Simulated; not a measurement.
SnO2, one structure, two calculations

Cell: a Materials Project structure (computed, not necessarily an observed phase) whose atoms were relaxed with PBE, the cell held.

Space group Pnnm (No. 58); a = 4.7880, b = 4.8666, c = 3.2409 Å.

| site | Wyckoff | site symmetry | x | y | z |
| --- | --- | --- | --- | --- | --- |
| Sn | 2a | ..2/m | 0.5000 | 0.5000 | 0.5000 |
| O | 4g | ..m | 0.3042 | 0.3089 | 0.0000 |

One atom of each set is listed.

First run. All values are calculated (DFT, PBE, plane waves and PAW, scalar-relativistic, 420 eV cutoff, Γ-centred 7×7×10 k-points, Fermi–Dirac smearing 0.01 eV), not measured.

| site | V_zz (10²¹ V/m²) | η |
| --- | --- | --- |
| Sn | -5.11 | 0.89 |
| O | -11.26 | 0.13 |

Second run. The same atoms and settings, except that the functional is r2SCAN and the cutoff is 500 eV.

Question: Given the first result, estimate the second.

Answer: 

```csv
site,V_zz,η,change of V_zz
Sn,-5.03,0.90,+0.08
O,-11.00,0.11,+0.26
```

The largest change of V_zz is on O, from -11.26 to -11.00. In per cent, |V_zz| changes by -2 on Sn, -2 on O (all sites that start above 0.5). Isomer shifts (Sn against SnO₂, from the density at the nucleus and a line fitted to measured compounds for each functional; the lines scatter by about 0.1 mm/s, so smaller changes between functionals mean little): Sn 0.06 → 0.06 mm/s.

For the first run: Without spin–orbit coupling (the program notes it for Sn) the gradients can shift by some per cent, and by up to a factor of two, as the program warns.
For the second run: At this cell the r2SCAN pressure is -8 GPa, so with r2SCAN the cell would shrink if it were relaxed. The entry's cell may itself be off. Without spin–orbit coupling (the program notes it for Sn) the gradients can shift by some per cent, and by up to a factor of two, as the program warns. With these PAW files V_zz is typically within 2 to 3 % of all-electron values, but misses above 10 % occur on Sn.

Timing: of two timed runs behind this (inputs of 6 atoms), the shorter took 71 s of wall time and the longer 1.7 min, on one thread of Arm Neoverse N1. Launch command: `dft run input.yaml --threads 1 --pin off --max-ram 3072MiB --backend cpu --events-out ev --progress --plain --runs-dir out`. The hosts were shared with other jobs. The program was a development build.
